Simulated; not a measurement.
A plane-wave DFT run (scalar-relativistic PAW potentials unless the input names others): input and command.

```yaml
crystal:
  lattice:
    - [6.0454492823, 0.0, 0.0]
    - [-3.0227246412, 5.1924939305, 0.0]
    - [0.0, 0.0, 31.7708374714]
  atoms:
    - { symbol: Cl, position: [0.347893172, 0.3454202696, 0.4544855451] }
    - { symbol: Cl, position: [0.0024729024, 0.6545797304, 0.4544855451] }
    - { symbol: Cl, position: [0.656755105, 0.0, 0.4584800391] }
    - { symbol: Ti, position: [0.3249870698, 0.6453172406, 0.5], spin: 0.81 }
    - { symbol: Ti, position: [0.6796698292, 0.3546827594, 0.5], spin: 0.81 }
    - { symbol: Cl, position: [0.3479017939, 0.0, 0.5415199609] }
    - { symbol: Cl, position: [0.0021839966, 0.3454202696, 0.5455144549] }
    - { symbol: Cl, position: [0.656763727, 0.6545797304, 0.5455144549] }
  periodic: [true, true, false]
basis:
  ecutwfc: 420
kpoints:
  mp-grid: { grid: [8, 8, 1] }
hamiltonian:
  xc: pbe
  dispersion: d3bj
scf:
  occupations: { method: gaussian, width: 0.1 }
  max_iter: 80
output:
  forces: true
  eigenvalues: true
  stress: true
magnetization:
  spin_polarized: true
```

```bash
dft run input.yaml --threads 4 --pin off --max-ram 10240MiB --backend cpu --events-out ev --progress --plain --runs-dir out
```

Question: What will the program do with this input?

Answer: The program refuses it, because of a misspelt key (the key kpoints.mp_grid typed as mp-grid). With the key spelt rightly it is accepted.

Abridged log:
```
Error: YAML parse error: error: line 19 column 3: unknown field `mp-grid`, expected one of mp_grid, list, band_path, initial_grid, further_shifts
  --> <input>:19:3
   |
17 |   ecutwfc: 420
18 | kpoints:
19 |   mp-grid: { grid: [8, 8, 1] }
   |   ^ unknown field `mp-grid`, expected one of mp_grid, list, band_path, initial_grid, further_shifts
20 | hamiltonian:
21 |   xc: pbe
   |
```